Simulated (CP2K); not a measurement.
MnO2 under changes of volume

One of the cells (10.839 Å³/atom); the others are scaled copies at fixed shape and fractional positions:

```
CELL_PARAMETERS angstrom
2.85658 0.00000 0.00000
-1.42829 2.47387 0.00000
0.00000 0.00000 4.60137
ATOMIC_POSITIONS crystal
Mn 0.00000 0.00000 0.50000
O 0.33333 0.66667 0.70629
O 0.66667 0.33333 0.29371
```

Measurements of this composition are mostly on another form, of space group No. 136.

```yaml
Program: CP2K 2026.2
Functional: PBE
Potentials_or_basis: POTENTIAL_UZH Mn GTH-PBE-q15, O GTH-PBE-q6; TZVP-MOLOPT-PBE-GTH basis
Density_cutoff: 8163 eV
k_mesh: 11 × 11 × 6
Occupations: fermi-dirac, width 0.05 eV
Spin: collinear spin, ferromagnetic start
Starting_moments: "[4.0, 0.0, 0.0] μB"
```

```tsv
volume (Å³/atom)	energy over the lowest point (meV/atom)	pressure (GPa)	largest force (eV/Å)
10.189	68.36	22.7	1.482
10.405	?	?	?
10.622	21.99	11.9	0.780
10.839	9.00	7.4	0.471
11.056	1.87	3.3	0.186
11.273	0.00	-0.4	0.076
11.489	2.84	-3.7	0.317
```

Question: What does the run at 10.405 Å³/atom give?

Answer: Energy over the lowest point 41.53 meV/atom; pressure 17.0 GPa; largest force 1.116 eV/Å.

Worked out: A Birch-Murnaghan fit of order 3 (a polynomial in V^(-2/3)) to the other rows has its minimum at 11.25 Å³/atom with B0 = V·E''(V) = 183 GPa and B' = 4.7 at fixed shape and positions, which overstates the stiffness. It gives 41.57 meV/atom at 10.405 Å³/atom, against the run's 41.53, and -dE/dV = 17.1 GPa, against 17.0.

Energies are extrapolated to zero smearing.

Caveats: the basis of atomic orbitals isn't converged, which shifts pressures, moduli and gaps; a cell with one magnetic atom can't hold antiferromagnetic order, which such compounds often take; forces of over 1 eV/Å show positions far from the minimum, so gaps and moduli don't describe the material at rest (some runs).

Run times: 7 timed runs behind this (PBE single point; inputs of 3 atoms) took 2.6 to 5.6 min of wall time each (median 2.6 min), on one thread of Arm Neoverse V2. Launch command: `OMP_NUM_THREADS=1 cp2k.psmp -i mno2_eos.inp -o mno2_eos.out`. The hosts were shared with other jobs.
